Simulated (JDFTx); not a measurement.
CuO (Tenorite): band structure with LDA

The system is CuO (Tenorite).

```
Cu O
1.0
     2.34185   -1.71130    0.00000
     2.34185    1.71130    0.00000
    -0.85003    0.00000    5.05787
Cu O
2 2
Direct
  0.50000 0.00000 0.50000
  0.00000 0.50000 0.00000
  0.41840 0.58160 0.75000
  0.58160 0.41840 0.25000
```

| Property | Result |
| --- | --- |
| Program | JDFTx 1.7.0 (patched build) |
| Task | band structure |
| Functional | LDA |
| Potentials or basis | PseudoDojo-SR-LDA-0.4.1-standard |
| Cutoff | 1143 eV |
| Density cutoff | 9143 eV |
| k mesh | 6 × 6 × 3 |
| Occupations | fermi-dirac, width 0.05 eV |
| Spin | no spin polarisation |
| Band ratio of the Davidson solver | 1.3 |
| Density cutoff over wavefunction cutoff | 8 |
| Max SCF steps | 30 |
| SCF threshold on the energy | 1e-06 Ha |
| Solver of the electrons | minimize |
| Further solve for the empty bands | no |
| Start | density of an earlier self-consistent run, held fixed |
| Path | G-Y-F-L-I-I1-Z-F1-Y-X1-X-G-N-M-G |

```
Band gap along the path : none (metal or under the smearing width)
```

Levels at the corners of the path, in eV from the Fermi level:
```tsv
point	band 22	band 23	band 24	band 25	band 26	band 27	band 28	band 29
Γ	-2.17	-2.10	-1.61	0.20	0.92	1.67	5.89	7.98
Y	-2.07	-1.68	-1.15	-0.62	1.04	3.18	6.86	8.32
F	-1.79	-1.31	-1.26	-0.66	0.15	4.09	5.98	8.49
L	-1.61	-1.24	-1.24	-0.46	-0.46	5.05	5.05	8.79
I	-1.76	-1.43	-1.43	-0.32	-0.32	5.69	5.69	8.88
I1	-1.76	-1.43	-1.43	-0.32	-0.32	5.69	5.69	8.88
Z	-2.18	-1.48	-1.48	0.20	0.20	3.86	3.86	11.49
F1	-1.79	-1.31	-1.26	-0.66	0.15	4.09	5.98	8.49
Y	-2.07	-1.68	-1.15	-0.62	1.04	3.18	6.86	8.32
X1	-1.96	-1.39	-1.31	-1.24	0.85	4.72	7.01	7.45
X	-1.96	-1.39	-1.31	-1.24	0.85	4.72	7.01	7.45
Γ	-2.17	-2.10	-1.61	0.20	0.92	1.67	5.89	7.98
N	-1.54	-1.48	-1.35	-0.04	0.22	4.66	6.15	6.80
M	-2.09	-1.68	-1.55	-0.09	0.73	4.96	6.36	7.87
Γ	-2.17	-2.10	-1.61	0.20	0.92	1.67	5.89	7.98
```

Run time: 35 s on 1 thread of Arm Neoverse V2, on a shared host, peak memory 0.15 GiB.

Caveat: the k mesh is coarse (spacing up to 0.41 Å⁻¹), so the values aren't converged; this version of the program is known to err on some quantities of such runs, which are left out of the summary and shouldn't be taken from the log; the run has no spin polarisation; semilocal functionals often make such compounds metallic where correlation or magnetic order opens a gap, which also shifts bond lengths.
